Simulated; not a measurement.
Molecular dynamics of Mg7O8

input.yaml

```yaml
crystal:
  lattice:
    - [0.0, 4.343, 4.343]
    - [4.343, 0.0, 4.343]
    - [4.343, 4.343, 0.0]
  atoms:
    - { symbol: Mg, position: [0.01315257, 0.00126359, -0.04117758] }
    - { symbol: O, position: [0.22565764, 0.24619286, 0.29767254] }
    - { symbol: Mg, position: [-6.025e-05, -0.00294234, 0.4973869] }
    - { symbol: O, position: [0.26922203, 0.21539763, 0.72331517] }
    - { symbol: O, position: [0.2689755, 0.7469963, 0.25629767] }
    - { symbol: Mg, position: [0.00804704, 0.46749325, 0.5284623] }
    - { symbol: O, position: [0.2920516, 0.79973949, 0.70297109] }
    - { symbol: Mg, position: [0.47208384, 0.01413004, 0.01083606] }
    - { symbol: O, position: [0.74052659, 0.21022643, 0.29560187] }
    - { symbol: Mg, position: [0.53317556, -0.01027795, 0.46085349] }
    - { symbol: O, position: [0.73780477, 0.23110201, 0.78155241] }
    - { symbol: Mg, position: [0.45292539, 0.52475701, 0.02569544] }
    - { symbol: O, position: [0.76976477, 0.77437981, 0.23232112] }
    - { symbol: Mg, position: [0.50989235, 0.49193258, 0.51005484] }
    - { symbol: O, position: [0.71237892, 0.79669258, 0.72225208] }
basis:
  ecutwfc: 420.0
kpoints:
  mp_grid: { grid: [2, 2, 2] }
hamiltonian:
  xc: pbe
scf:
  occupations: { method: fermi_dirac, width: 0.05 }
  lower_state_search: "off"
md:
  timestep: 1
  n_steps: 160
  ensemble: nvt_nose_hoover
  temperature: 1920.0
  initial_velocities: maxwell_boltzmann
  seed: 78481
  nose_hoover: { tau: 100.0, chain_length: 1 }
```

Run as:

```bash
$ dft run input.yaml --threads 1 --pin off --max-ram 3072MiB --backend cpu --events-out ev --progress --plain --runs-dir out
```

It goes on from the last frame of an earlier run, with new velocities.

Output, in part (step lines):

```
md step     0: t =     0.00 fs  T =  1920.0 K  F+E_penalty+E_count = -18018.77643921 eV  E_kin = 3.474509 eV  conserved = -18015.30193044 eV  (12 SCF iters)
md step     1: t =     1.00 fs  T =  1882.8 K  F+E_penalty+E_count = -18018.70894318 eV  E_kin = 3.407223 eV  conserved = -18015.30172174 eV  (12 SCF iters)
md step     2: t =     2.00 fs  T =  1841.6 K  F+E_penalty+E_count = -18018.63405350 eV  E_kin = 3.332597 eV  conserved = -18015.30147287 eV  (12 SCF iters)
md step     3: t =     3.00 fs  T =  1798.3 K  F+E_penalty+E_count = -18018.55550363 eV  E_kin = 3.254356 eV  conserved = -18015.30120512 eV  (12 SCF iters)
md step     4: t =     4.00 fs  T =  1755.3 K  F+E_penalty+E_count = -18018.47730016 eV  E_kin = 3.176498 eV  conserved = -18015.30094116 eV  (12 SCF iters)
md step     5: t =     5.00 fs  T =  1714.7 K  F+E_penalty+E_count = -18018.40337575 eV  E_kin = 3.102943 eV  conserved = -18015.30070454 eV  (6 SCF iters)
md step     6: t =     6.00 fs  T =  1678.3 K  F+E_penalty+E_count = -18018.33722663 eV  E_kin = 3.037177 eV  conserved = -18015.30051737 eV  (4 SCF iters)
md step     7: t =     7.00 fs  T =  1647.8 K  F+E_penalty+E_count = -18018.28157324 eV  E_kin = 2.981910 eV  conserved = -18015.30039812 eV  (5 SCF iters)
[... lines left out ...]
md step   159: t =   159.00 fs  T =  1913.5 K  F+E_penalty+E_count = -18017.26611221 eV  E_kin = 3.462833 eV  conserved = -18015.29998481 eV  (4 SCF iters)
md step   160: t =   160.00 fs  T =  1923.9 K  F+E_penalty+E_count = -18017.26994127 eV  E_kin = 3.481631 eV  conserved = -18015.30025212 eV  (12 SCF iters)
```

The steps, from the saved trajectory:

```csv
time (fs),T (K),potential energy less start (eV),conserved less start (meV/atom)
0.0,1920,0.000,0.00
5.0,1715,0.373,0.08
10.0,1597,0.588,0.09
15.0,1593,0.598,0.03
20.0,1511,0.753,0.01
25.0,1286,1.168,0.06
30.0,1058,1.594,0.11
35.0,980,1.749,0.13
40.0,1095,1.558,0.11
45.0,1347,1.127,0.08
50.0,1648,0.617,0.05
55.0,1891,0.221,0.01
60.0,1964,0.139,0.00
65.0,1865,0.367,0.02
70.0,1671,0.764,0.06
75.0,1547,1.033,0.12
80.0,1609,0.964,0.04
85.0,1676,0.892,0.04
90.0,1675,0.947,0.06
95.0,1626,1.088,0.07
100.0,1540,1.299,0.10
105.0,1479,1.462,0.10
110.0,1448,1.572,0.06
115.0,1395,1.726,0.12
120.0,1499,1.598,0.14
125.0,1803,1.120,0.05
130.0,2058,0.745,0.06
135.0,2206,0.571,0.05
140.0,2214,0.651,0.08
145.0,2152,0.853,0.08
150.0,2047,1.130,0.08
155.0,1918,1.442,0.16
160.0,1924,1.506,0.11
```

The run went to its last step. The conserved energy stayed within 0.16 meV per atom of its start (net change 0.11 meV per atom), so the integration is sound. A run of 0.16 ps of so small a system gives no equilibrium averages. Limits of this set-up: coarse k mesh.

Mean squared displacements from the first frame to the last, about the centre of mass: Mg 0.10 Å², O 0.11 Å².

Last frame:

```xyz
15
Lattice="0.0000 4.3430 4.3430 4.3430 0.0000 4.3430 4.3430 4.3430 0.0000" Properties=species:S:1:pos:R:3
Mg -0.049 -0.069 0.277
O 2.031 2.132 2.205
Mg 2.134 2.303 -0.135
O 4.046 4.307 2.186
O 4.551 1.956 4.210
Mg 4.681 2.348 1.930
O 6.439 4.270 4.728
Mg -0.084 2.250 2.079
O 2.140 4.139 4.516
Mg 2.207 4.626 2.477
O 4.298 6.500 4.173
Mg 1.991 2.079 4.272
O 4.566 4.460 6.538
Mg 4.290 4.273 4.301
O 6.718 6.316 6.188
```

Run time: 9.8 min on 1 thread of Arm Neoverse V2 (shared host), peak memory 0.57 GiB.
